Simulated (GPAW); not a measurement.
Runs of GPAW 26.7.0 on CoO. Symmetry: Fm-3m, No. 225, cubic system. The conventional cell has a = 4.263 Å, b = 4.263 Å, c = 4.263 Å, α = 90.00°, β = 90.00°, γ = 90.00°. Co (site symmetry m-3m) is surrounded by 6 O at 2.13 Å. O (site symmetry m-3m) is surrounded by 6 Co at 2.13 Å. 

| task | level | potentials or basis | U | cell | k mesh | smearing | optimizer | fmax | max steps | convergence | eigensolver | gap on the mesh (eV) | pressure (GPa) | moment (μB) |
| --- | --- | --- | --- | --- | --- | --- | --- | --- | --- | --- | --- | --- | --- | --- |
| relaxation of cell and atoms | LDA | the program's PAW data sets (release 1.2.1) made for this functional, pw | - | relaxed | 11 × 11 × 11 | fermi-dirac 0.05 eV | BFGS | 0.02 eV/Å | 40 | density=1e-05 forces=0.0001 | - | none | 0.2 | (a) |
| single point | PBE | GPAW PAW data sets (gpaw-data 1.2.1), pw | - | as given | 11 × 11 × 11 | gaussian 0.023 eV | - | - | - | - | - | none | -1.1 | 2.99 |
| single point | PBE | GPAW PAW data sets (gpaw-data 1.2.1), pw | - | as given | 11 × 11 × 11 | gaussian 0.027 eV | - | - | - | - | - | none | -1.1 | 2.98 |
| band structure | PBEsol+U | PAW data sets generated in the run's folder for this functional, pw | Co d U = 1 eV | as given | 11 × 11 × 11 | fermi-dirac 0.05 eV | - | - | - | - | - | - | -9.1 | 3.00 |
| single point | PBE | GPAW PAW data sets (gpaw-data 1.2.1), pw | - | as given | 11 × 11 × 11 | gaussian 0.019 eV | - | - | - | - | - | none | -1.1 | 2.99 |
| single point | PBE | GPAW PAW data sets (gpaw-data 1.2.1), pw | - | the cell as VASP's run set it | 11 × 11 × 11 | gaussian 0.02 eV | - | - | - | - | - | none | -1.1 | 2.99 |
| band structure | M06-L | GPAW PAW data sets (gpaw-data 1.2.1), pw | - | as given | 9 × 9 × 9 | fermi-dirac 0.05 eV | - | - | - | - | - | - | -3.2 | 3.00 |

Alike in all rows: spin collinear, ferromagnetic start; cutoff (eV) 800.

**Question.** Estimate the missing entries.

**Answer.** (a) 2.21.

Caveats: a cell with one magnetic atom can't hold antiferromagnetic order, which such compounds often take; semilocal functionals often make such compounds metallic where correlation or magnetic order opens a gap, which also shifts bond lengths (some runs); each step starts from the last one's moments, so a moment once lost doesn't come back (some runs); the real-space grid changes only in steps as the cell moves (some runs); the PAW data sets were made with another functional, which shifts forces and pressure a little (some runs).

A k mesh can miss the band edges.

A gap of «none» marks a metal or a gap under the smearing width.

Not every run made on this cell is shown here.

Wall-clock times with 2 atoms in the input: PBE single point (4 runs), 17 to 43 s each; LDA cell relaxation, 81 s; PBEsol+U band structure, 2.2 min; M06-L band structure, 3.8 min. They ran on one thread of various AMD EPYC, Arm Neoverse and Intel Xeon processors. This isn't a like-for-like benchmark. The hosts were shared with other jobs, which can slow a run.
